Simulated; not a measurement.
# SnAs (Fm-3m): equation of state

Aim: the bulk modulus of SnAs (Fm-3m) from energies at several volumes around the relaxed one.

The COD entry's cell or inner coordinates are ideal or old and differ from later refinements, so a difference from it is no clean test against experiment.

Computed with an electronic-structure code (DFT r²SCAN, scalar-relativistic, plane waves, PAW, unless a step's input says otherwise).

### Step 1. The structure to begin with

The structure is cubic, space group Fm-3m (No. 225). Conventional cell: a = 5.749 Å, b = 5.749 Å, c = 5.749 Å, α = 90.00°, β = 90.00°, γ = 90.00°. Around Sn (site symmetry m-3m) lie 6 As at 2.87 Å. Around As (site symmetry m-3m) lie 6 Sn at 2.87 Å.

Structure file:

```cif
data_structure
_symmetry_space_group_name_H-M 'Fm-3m'
_symmetry_Int_Tables_number 225
_cell_length_a 5.7493
_cell_length_b 5.7493
_cell_length_c 5.7493
_cell_angle_alpha 90.000
_cell_angle_beta 90.000
_cell_angle_gamma 90.000
_cell_volume 190.04
loop_
_atom_site_label
_atom_site_type_symbol
_atom_site_symmetry_multiplicity
_atom_site_Wyckoff_symbol
_atom_site_fract_x
_atom_site_fract_y
_atom_site_fract_z
_atom_site_occupancy
Sn1 Sn 4 a 0.00000 0.00000 0.00000 1
As1 As 4 b 0.50000 0.00000 0.00000 1
```

An earlier run at r²SCAN left this cell at 23.754 Å³/atom and 0.00 GPa (14×14×14 mesh).

Volume factors to run: 0.980, 1.020, 0.960, 1.040.

### Step 2. At 0.980 of the relaxed volume

input.yaml reads:

```yaml
crystal:
  lattice:
    - [0.0, 2.8553336791, 2.8553336791]
    - [2.8553336791, 0.0, 2.8553336791]
    - [2.8553336791, 2.8553336791, 0.0]
  atoms:
    - { symbol: Sn, position: [0.0, 0.0, 0.0] }
    - { symbol: As, position: [0.5, 0.5, 0.5] }
basis:
  ecutwfc: 500
  ecutrho_ratio: 4
kpoints:
  mp_grid: { grid: [14, 14, 14] }
hamiltonian:
  xc: r2scan
scf:
  occupations: { method: gaussian, width: 0.05 }
output:
  forces: true
  stress: true
  eigenvalues: true
```

The run is started by

```
$ dft run input.yaml --threads 1 --pin off --max-ram 2560MiB --backend cpu --events-out ev --progress --plain --runs-dir out
```

Output:

```text
Warning: RAYON_NUM_THREADS=1 ignored (pool sized by the plan → 1); use --threads N
Engine: dft, aarch64-unknown-linux-gnu
Pseudopotentials: kind: paw
Pseudopotential: Sn, paw, valence charge 14, recommended cutoff 500 eV (meta_gga), Sn.paw
Pseudopotential: As, paw, valence charge 15, recommended cutoff 500 eV (meta_gga), As.paw
Functional definition: r2SCAN
  parameter k0 = 0.174
  parameter k1 = 0.065
  parameter a1 = 4.9479
  exchange = r2scan_x(k0 = k0, k1 = k1, a1 = a1)
  correlation = r2scan_c
Crystal: 2 atoms, lattice volume = 46.559 Å³
Basis set: ecut = 500 eV, 1243 PW (Γ), exchange–correlation on 120×120×120 points (64 copies of the dense FFT grid, shifted against one another)
Bands: 19, of which v1, the nominal top of the filled ones, is band 15 counted from 1 (14 counted from 0)
Symmetry: 48 space group operations
Space group: Fm-3m (ITA 225), of the structure as read, at distance tolerance 3.6e-5 Å
k-points: 104 of 2744
Non-local potential: Sn, projectors of the file, l = 0: 2, l = 1: 2, l = 2: 2, l = 3: 2
Non-local potential: As, projectors of the file, l = 0: 2, l = 1: 2, l = 2: 3, l = 3: 1
PAW form: soft (Blöchl's): semilocal exchange-correlation on the pseudo side does not see the compensation charge
PAW frozen core: Sn, regenerated for the run's functional (the file was generated under x = pbe(κ = 0.804, μ = 0.2195149727645171), c = pbe(β = 0.06672455060314922))
PAW frozen core: As, regenerated for the run's functional (the file was generated under x = pbe(κ = 0.804, μ = 0.2195149727645171), c = pbe(β = 0.06672455060314922))
PAW one-centre angular grid: Sn, 590 points (default); XC on 249 of its mesh's 2787 points in the sphere
PAW one-centre angular grid: As, 590 points (default); XC on 160 Gauss nodes
Initial density: superposition of atomic densities (neutral atoms: chi_scale 0, normalization atom), corrected by the library's trained network
Initial wavefunctions: pseudopotential atomic-orbital guess
Functional: x = r2scan, c = r2scan; τ floored in thin density (d = 2e-4 eV/Å³)
SCF iter   1: F=—  HF=-10903.301850 eV  |F-HF|=—  |Δ(HF+E_count)|=         —  Δρ=5.00e-3  dr2=7.83e-3  dr2_τ=1.87e-3  ethr=1.77e-3  ⟨swp⟩=6.0  Hψ=9650  notcnv=0
preconditioner: auto → none  [insulator: Δε(μ)=0.091 eV  Ē_g=19.304 eV  σ=0.050 eV  W_gap=0.77  n_scr=14 (ndim 8)  ℏωp=23.7 eV  f_vac=0.000  D(μ)=0.36/eV (n_scr^D=0)  ε∞_Penn≈2.5]
SCF iter   2: F=—  HF=-10903.320914 eV  |F-HF|=—  |Δ(HF+E_count)|=   1.91e-2  Δρ=1.78e-3  dr2=7.07e-4  dr2_τ=3.74e-5  ethr=2.70e-5  ⟨swp⟩=2.0  Hψ=4742  notcnv=0  defer=44
SCF iter   3: F=—  HF=-10903.321149 eV  |F-HF|=—  |Δ(HF+E_count)|=   2.35e-4  Δρ=7.93e-4  dr2=1.50e-4  dr2_τ=3.62e-6  ethr=2.44e-6  ⟨swp⟩=2.0  Hψ=3441  notcnv=0  defer=44
SCF iter   4: F=—  HF=-10903.321194 eV  |F-HF|=—  |Δ(HF+E_count)|=   4.47e-5  Δρ=1.10e-4  dr2=8.46e-6  dr2_τ=1.64e-7  ethr=5.18e-7  ⟨swp⟩=2.0  Hψ=2401  notcnv=0  defer=44
SCF iter   5: F=—  HF=-10903.321191 eV  |F-HF|=—  |Δ(HF+E_count)|=   3.13e-6  Δρ=1.85e-5  dr2=8.25e-8  dr2_τ=4.43e-9  ethr=2.92e-8  ⟨swp⟩=2.0  Hψ=2918  notcnv=0  defer=44
SCF iter   6: F=-10903.321191 eV  HF=-10903.321191 eV  |F-HF|=5.31e-9  |Δ(HF+E_count)|=   5.16e-8  Δρ=4.90e-6  dr2=5.47e-9  dr2_τ=1.61e-10  ethr=2.84e-10  ⟨swp⟩=4.1  Hψ=7736  notcnv=0
SCF 1 converged in 6 iterations: F = -10903.321191 eV  dr2 = 5.47e-9
SCF converged after 6 iterations
Free energy (F): -10903.321191 eV
Harris-Foulkes:  -10903.321191 eV  (|F-HF|=5.31e-9)
Internal energy: -10903.320717 eV  (E = F + TS)
E sigma→0 (E₀):  -10903.320954 eV
Entropy (-TS):   -0.000474 eV (-0.237 meV/atom)
Fermi energy:    11.166173 eV
--- Per-component energies (eV) ---
  E_band       = -314.979485
  E_kinetic    = 289.916457
  E_local      = -2465.552231  (includes V_loc(G=0)·N_el)
  E_nonlocal   = -702.819257
  E_hartree    = 1442.849434
  E_xc         = -449.332709
  E_vxc        = -189.330000  (∫ρ·V_xc dr)
  E_paw        = -6007.055461  (= ΣΔE_a)
  E_vpaw       = -143.822404  (= ΣTr[D̂ρ^β])
  E_aug_tail   = -0.000006  (compensation charges beyond the density's cutoff)
  E_vtau       = 10.929266  (kinetic-family band-sum trace: ∫τ·v_τ [+ j·A + Jᵃ·Aᵃ] dr)
  E_ewald      = -3010.604856
  E_core_change = -0.722088  (= ΣΔE_core)
  E_smearing   = -0.000474  (= −TS)
  E_closure    = -0.000000  (closes the sum)
  Σ components = -10903.321191   (vs F -10903.321191, Δ=0.00e0)
--- Forces (eV/Å), atoms counted from 1 ---
  atom   1  Sn    -0.00000000    -0.00000000    -0.00000000
  atom   2  As     0.00000000    -0.00000000     0.00000000
  max |Σ_I F_I| component: 3.02e-30 eV/Å
--- Stress (GPa, compression-positive) ---
        1.533160      -0.000000      -0.000000
        0.000000       1.533160      -0.000000
        0.000000       0.000000       1.533160
  P = ⅓ Tr σ = 1.5332 GPa (15.332 kbar)
--- Band table (eV; the first three rows and the last of 104) ---
  k-point 0: bands = ["-25.1553", "-25.1553", "-25.1456", "-25.1456", "-25.1456", "-11.2505", "-11.2505", "-11.2408", "-11.2408", "-11.2408", "-2.7342", "8.7283", "9.8349", "9.8349", "9.8349", "16.9651", "16.9651", "16.9651", "17.5372"]
  k-point 1: bands = ["-25.1553", "-25.1553", "-25.1456", "-25.1455", "-25.1455", "-11.2512", "-11.2512", "-11.2407", "-11.2399", "-11.2399", "-2.6697", "7.9788", "9.8431", "9.8431", "10.4653", "16.5043", "16.5043", "16.5264", "17.6094"]
  k-point 2: bands = ["-25.1552", "-25.1552", "-25.1455", "-25.1454", "-25.1454", "-11.2535", "-11.2535", "-11.2402", "-11.2370", "-11.2370", "-2.4779", "6.8130", "9.8718", "9.8718", "11.2603", "15.6268", "15.6268", "15.8222", "17.6669"]
  k-point 103: bands = ["-25.1555", "-25.1545", "-25.1452", "-25.1446", "-25.1437", "-11.2928", "-11.2506", "-11.2363", "-11.2257", "-11.2064", "0.2567", "3.8529", "5.7516", "6.2862", "11.5398", "14.0501", "16.8169", "18.2980", "20.1971"]
```

Run time: 12 s. Hardware: 1 thread of Arm Neoverse V1, shared host; peak memory 0.5 GiB.

This gives: volume 23.279 Å³/atom, pressure 1.53 GPa, a metal on this mesh.

### Step 3. Scaling the volume by 1.020

input.yaml, as its differences from that of step 2:

```diff
@@ -2,5 +2,5 @@
   lattice:
-    - [0.0, 2.8553336791, 2.8553336791]
-    - [2.8553336791, 0.0, 2.8553336791]
-    - [2.8553336791, 2.8553336791, 0.0]
+    - [0.0, 2.8936648796, 2.8936648796]
+    - [2.8936648796, 0.0, 2.8936648796]
+    - [2.8936648796, 2.8936648796, 0.0]
   atoms:
```

The run is started by

```
$ dft run input.yaml --threads 1 --pin off --max-ram 2560MiB --backend cpu --events-out ev --progress --plain --runs-dir out
```

Output:

```text
Warning: RAYON_NUM_THREADS=1 ignored (pool sized by the plan → 1); use --threads N
[... 10 set-up lines as earlier in the session ...]
Crystal: 2 atoms, lattice volume = 48.459 Å³
Basis set: ecut = 500 eV, 1243 PW (Γ), exchange–correlation on 120×120×120 points (64 copies of the dense FFT grid, shifted against one another)
Bands: 19, of which v1, the nominal top of the filled ones, is band 15 counted from 1 (14 counted from 0)
[... 2 set-up lines as earlier in the session ...]
k-points: 104 of 2744
[... 10 set-up lines as earlier in the session ...]
SCF iter   1: F=—  HF=-10903.306742 eV  |F-HF|=—  |Δ(HF+E_count)|=         —  Δρ=4.69e-3  dr2=7.32e-3  dr2_τ=1.48e-3  ethr=1.77e-3  ⟨swp⟩=6.0  Hψ=9692  notcnv=0
preconditioner: auto → Kerker (q_TF=auto, 2.505 Å⁻¹)  [metal: Δε(μ)=0.051 eV  Ē_g=19.100 eV  σ=0.050 eV  W_gap=0.47  n_scr=14 (ndim 8)  ℏωp=23.3 eV  f_vac=0.001  D(μ)=0.27/eV (n_scr^D=0)]
SCF iter   2: F=—  HF=-10903.321793 eV  |F-HF|=—  |Δ(HF+E_count)|=   1.51e-2  Δρ=2.58e-3  dr2=2.53e-3  dr2_τ=2.47e-5  ethr=2.52e-5  ⟨swp⟩=2.0  Hψ=4740  notcnv=0  defer=44
SCF iter   3: F=—  HF=-10903.321642 eV  |F-HF|=—  |Δ(HF+E_count)|=   1.52e-4  Δρ=1.20e-3  dr2=7.05e-4  dr2_τ=6.07e-6  ethr=8.73e-6  ⟨swp⟩=1.0  Hψ=1932  notcnv=0  defer=44
SCF iter   4: F=—  HF=-10903.321584 eV  |F-HF|=—  |Δ(HF+E_count)|=   5.78e-5  Δρ=2.06e-4  dr2=1.61e-5  dr2_τ=3.88e-7  ethr=2.43e-6  ⟨swp⟩=2.0  Hψ=2339  notcnv=0  defer=44
SCF iter   5: F=—  HF=-10903.321591 eV  |F-HF|=—  |Δ(HF+E_count)|=   7.48e-6  Δρ=6.76e-5  dr2=2.44e-6  dr2_τ=2.76e-8  ethr=5.55e-8  ⟨swp⟩=2.0  Hψ=2403  notcnv=0  defer=44
SCF iter   6: F=—  HF=-10903.321592 eV  |F-HF|=—  |Δ(HF+E_count)|=   5.57e-7  Δρ=1.68e-5  dr2=1.91e-7  dr2_τ=2.98e-9  ethr=8.40e-9  ⟨swp⟩=2.1  Hψ=2732  notcnv=0  defer=44
SCF iter   7: F=-10903.321592 eV  HF=-10903.321592 eV  |F-HF|=6.83e-9  |Δ(HF+E_count)|=   3.38e-8  Δρ=5.43e-6  dr2=2.37e-8  dr2_τ=2.11e-10  ethr=3.45e-10  ⟨swp⟩=6.3  Hψ=8279  notcnv=0
SCF 1 converged in 7 iterations: F = -10903.321592 eV  dr2 = 2.37e-8
SCF converged after 7 iterations
Free energy (F): -10903.321592 eV
Harris-Foulkes:  -10903.321592 eV  (|F-HF|=6.83e-9)
Internal energy: -10903.321229 eV  (E = F + TS)
E sigma→0 (E₀):  -10903.321411 eV
Entropy (-TS):   -0.000362 eV (-0.181 meV/atom)
Fermi energy:    10.479636 eV
--- Per-component energies (eV) ---
  E_band       = -331.617429
  E_kinetic    = 288.596144
  E_local      = -2527.730137  (includes V_loc(G=0)·N_el)
  E_nonlocal   = -702.937222
  E_hartree    = 1465.779425
  E_xc         = -448.739233
  E_vxc        = -188.513587  (∫ρ·V_xc dr)
  E_paw        = -6006.843513  (= ΣΔE_a)
  E_vpaw       = -143.512109  (= ΣTr[D̂ρ^β])
  E_aug_tail   = -0.000006  (compensation charges beyond the density's cutoff)
  E_vtau       = 10.923934  (kinetic-family band-sum trace: ∫τ·v_τ [+ j·A + Jᵃ·Aᵃ] dr)
  E_ewald      = -2970.724599
  E_core_change = -0.722088  (= ΣΔE_core)
  E_smearing   = -0.000362  (= −TS)
  E_closure    = -0.000000  (closes the sum)
  Σ components = -10903.321592   (vs F -10903.321592, Δ=0.00e0)
--- Forces (eV/Å), atoms counted from 1 ---
  atom   1  Sn    -0.00000000     0.00000000     0.00000000
  atom   2  As     0.00000000    -0.00000000     0.00000000
  max |Σ_I F_I| component: 4.14e-30 eV/Å
--- Stress (GPa, compression-positive) ---
       -1.351569      -0.000000       0.000000
       -0.000000      -1.351569      -0.000000
        0.000000      -0.000000      -1.351569
  P = ⅓ Tr σ = -1.3516 GPa (-13.516 kbar)
--- Band table (eV; the first three rows and the last of 104) ---
  k-point 0: bands = ["-25.7547", "-25.7547", "-25.7463", "-25.7463", "-25.7463", "-11.8582", "-11.8582", "-11.8506", "-11.8506", "-11.8506", "-3.0480", "7.7947", "9.2581", "9.2581", "9.2581", "16.1398", "16.1398", "16.1398", "16.9162"]
  k-point 1: bands = ["-25.7546", "-25.7546", "-25.7463", "-25.7462", "-25.7462", "-11.8588", "-11.8588", "-11.8504", "-11.8498", "-11.8498", "-2.9864", "7.1832", "9.2663", "9.2663", "9.7590", "15.7162", "15.7162", "15.7511", "16.9523"]
  k-point 2: bands = ["-25.7546", "-25.7546", "-25.7462", "-25.7461", "-25.7461", "-11.8607", "-11.8607", "-11.8499", "-11.8472", "-11.8472", "-2.8032", "6.1196", "9.2952", "9.2952", "10.4823", "14.8827", "14.8827", "15.0623", "17.0047"]
  k-point 103: bands = ["-25.7548", "-25.7540", "-25.7459", "-25.7455", "-25.7447", "-11.8930", "-11.8580", "-11.8465", "-11.8375", "-11.8212", "-0.2664", "3.3334", "5.3646", "5.8769", "10.8450", "13.2983", "16.1880", "17.5795", "19.2163"]
```

Wall time 12 s (1 thread of Arm Neoverse V1, shared host); peak memory 0.5 GiB.

In short: volume 24.230 Å³/atom, pressure -1.35 GPa, metallic.

(Continued in part 2 of 2.)
